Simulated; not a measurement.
Runs of the program on Ac. The structure is cubic, space group Fm-3m (No. 225). Conventional cell: a = 5.311 Å, b = 5.311 Å, c = 5.311 Å, α = 90.00°, β = 90.00°, γ = 90.00°. Around Ac (site symmetry m-3m) lie 12 Ac at 3.76 Å.

| task | level | potentials or basis | spin | U | cell | k mesh | cutoff (eV) | smearing | start of the occupations | double counting | hubbard projectors | optics k mesh | broadening | basis error allowed | other keys | gap on the mesh (eV) | pressure (GPa) |
| --- | --- | --- | --- | --- | --- | --- | --- | --- | --- | --- | --- | --- | --- | --- | --- | --- | --- |
| optical spectrum | r2SCAN+D3(BJ)+U | all-electron LAPW, scalar-relativistic | collinear, random start | Ac f U = 6 eV | as given | 9 × 9 × 9 | 125 | methfessel-paxton 0.05 eV | hund_eg_first | fll | ortho-atomic | 13 × 13 × 13 | 0.2 eV | 0.0005 eV/atom | - | none | - |
| single point | PBE | all-electron LAPW, scalar-relativistic | off | - | as given | 6 × 6 × 6 | 102 | fermi-dirac 0.04 eV | - | - | - | - | - | 0.003 eV/atom | - | none | 7.1 |
| single point | revPBE+D3(BJ) | all-electron LAPW, point nuclei | SOC, no magnetisation | - | volume scaled by 1.04 | 7 × 7 × 7 | 122 | methfessel-paxton 0.05 eV | - | - | - | - | - | 0.0005 eV/atom | - | none | (a) |
| atomic charges | PBE+U | all-electron LAPW, scalar-relativistic | off | Ac f U = 6 eV | as given | 9 × 9 × 9 | 320 | fermi-dirac 0.05 eV | auto | fll | ortho-atomic | - | - | 0.0005 eV/atom | hamiltonian.pseudopotentials.lapw.muffin_tin_radii = 1.314 | none | 12.1 |

Estimate the missing entries.

(a) -6.6.

Caveats: spin-orbit coupling is left out, which moves the levels of the heavy elements (some runs); U is the effective U less J, on atomic orbitals that reach past the spheres (some runs); pairwise dispersion overbinds metals, which lowers pressure and volume (some runs); the U is typed as a test and isn't derived for this compound (some runs); local fields are left out (some runs); spectra need much finer meshes, so this one isn't converged (some runs); independent-particle spectra lack excitons (some runs).

A k mesh can miss the band edges, and rows without SOC leave out spin-orbit coupling on Ac.

A gap of «none» marks a metal or a gap under the smearing width.

The runs don't all hold the same shells in valence.

Timing: 4 timed runs behind this took 0.86 to 39 s of wall time each, on 2 threads of Intel Xeon Platinum 8488C (Sapphire Rapids). Among them: PBE single point, 0.86 s; revPBE+D3(BJ) single point with spin-orbit coupling, 8.1 s. Launch command: `dft run input.yaml --threads 2 --pin off --max-ram 5120MiB --backend cpu --events-out ev --progress --plain --runs-dir out`. The times give a sense of scale, and aren't a controlled comparison. The hosts were shared with other jobs. The program was a development build.
